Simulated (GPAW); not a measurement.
LuAs:

```
Lu As
1.0
     0.00000    2.83819    2.83819
     2.83819    0.00000    2.83819
     2.83819    2.83819    0.00000
Lu As
1 1
Direct
  0.50000 0.50000 0.50000
  0.00000 0.00000 0.00000
```

The cell is a database's computed one.

Base run:

- Program: GPAW 26.7.0
- Functional: PBE
- Potentials or basis: GPAW PAW data sets (gpaw-data 1.2.1)
- Cutoff: 800 eV
- Basis: pw
- k mesh: 8 × 8 × 8
- Occupations: gaussian, width 0.011 eV
- Spin: no spin polarisation

Its results: pressure 1.0 GPa.

The run is repeated on the same cell with these changes: functional from PBE to r2SCAN; occupations from gaussian, width 0.011 eV to fermi-dirac, width 0.05 eV. What comes out?

Pressure 0.2 GPa.

Caveats: one-centre terms of the f shell are cut off; the PAW data sets were made with another functional, which shifts forces and pressure a little (some runs).

Wall time of the runs with 2 atoms in the input: PBE single point, 36 s; r2SCAN band structure, 4.7 min. They ran on one thread of Arm Neoverse V2. The times give a sense of scale, and aren't a controlled comparison. The hosts were shared with other jobs, which can slow a run.
